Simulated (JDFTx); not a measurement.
# TlBr in JDFTx: the effect of exact exchange share

Crystal: TlBr.

```
Tl Br
1.0
     3.98000    0.00000    0.00000
     0.00000    3.98000    0.00000
     0.00000    0.00000    3.98000
Tl Br
1 1
Direct
  0.00000 0.00000 0.00000
  0.50000 0.50000 0.50000
```

Alike in all runs:

- Program: JDFTx 1.7.0 (patched build)
- Task: single point
- Potentials or basis: PseudoDojo-SR-PBE-0.4.1-standard (Tl) + PseudoDojo-SR-PBE-0.5-standard (Br) with smoothed tails
- Cutoff: 844 eV
- Density cutoff: 6748 eV
- k mesh: 2 × 2 × 2
- Occupations: fermi-dirac, width 0.05 eV
- Spin: no spin polarisation

```tsv
exact exchange share	functional	gap on the mesh (eV)	pressure (GPa)
0.1	PBE0 (exact-exchange share 0.1)	2.29	4.3
0.2	PBE0 (exact-exchange share 0.2)	2.85	3.9
0.25	PBE0 (exact-exchange share 0.25)	3.13	3.8
0.3	PBE0 (exact-exchange share 0.3)	3.42	3.6
0.4	PBE0 (exact-exchange share 0.4)	?	?
```

Q: What does the run with exact exchange share 0.4 give?

A: gap on the mesh 3.99 eV; pressure 3.2 GPa.

Worked out: A straight line through the other rows of the gap on the mesh, of slope 5.64 eV per unit of exact exchange share, extrapolates to 3.98 eV, against the run's 3.99. A straight line through the other rows of the pressure, of slope -3.43 GPa per unit of exact exchange share, extrapolates to 3.3 GPa, against the run's 3.2.

Caveats: all runs use coarse meshes; the hybrid runs on potentials with a model core; the potentials were made for another functional, which shifts forces and pressure; spin-orbit coupling is left out, which as a rule narrows the gap of such compounds by several tenths of an eV.

A k mesh can miss the band edges.

Time and hardware: 5 timed runs behind this (PBE0 single point; inputs of 2 atoms) took 1.8 to 3.9 min of wall time each (median 3.2 min), on one thread of AMD EPYC 9R45 (Zen 5). Launch command: `jdftx -c 1 -i TlBr.in -o TlBr.out`. The hosts were shared, so the times are rough.
